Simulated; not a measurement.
Space group P-3m1 (No. 164). a = 4.536 Å, b = 4.536 Å, c = 4.710 Å, α = 90.00°, β = 90.00°, γ = 120.00°
```tsv
atom	site	symmetry	x	y	z
Sr	1a	-3m.	0.0000	0.0000	0.0000
Al	2d	3m.	0.3333	0.6667	0.4617
H	2d	3m.	0.3333	0.6667	0.0968
```

Equation of state of this SrAl2H2 structure (not necessarily the ground state), with shape and atoms relaxed at each volume where symmetry leaves them free. It has no gap at any of these volumes. The calculation used DFT PBE, scalar-relativistic, plane waves, PAW.

Plane waves to 420 eV, a k mesh through Γ of 12×12×8 on the computed 5-atom cell and Gaussian smearing (0.10 eV); no spin polarisation.

| V (Å³/atom) | E − E(largest V) (meV/atom) | P (GPa) |
| --- | --- | --- |
| 14.769 | 15.65 | 5.58 |
| 15.273 | 0.57 | 4.04 |
| 15.776 | -9.77 | 2.56 |
| 16.280 | -15.66 | 1.21 |
| 16.783 | -17.51 | 0.01 |
| 17.287 | -15.78 | -1.08 |
| 17.790 | -10.86 | -2.03 |
| 18.462 | 0.00 | -3.13 |

Fit a third-order Birch–Murnaghan equation to E(V).

V0 = 16.79 Å³/atom, B0 = 38 GPa, B0' = 2.6.

Timing: 8 of the runs behind this (inputs of 5 atoms) took 91 s to 2.4 min of wall time each (median 1.7 min), on one thread of Intel Xeon at 2.5 GHz (Skylake/Cascade Lake). The hosts were shared, so the times are rough. The program was a development build.
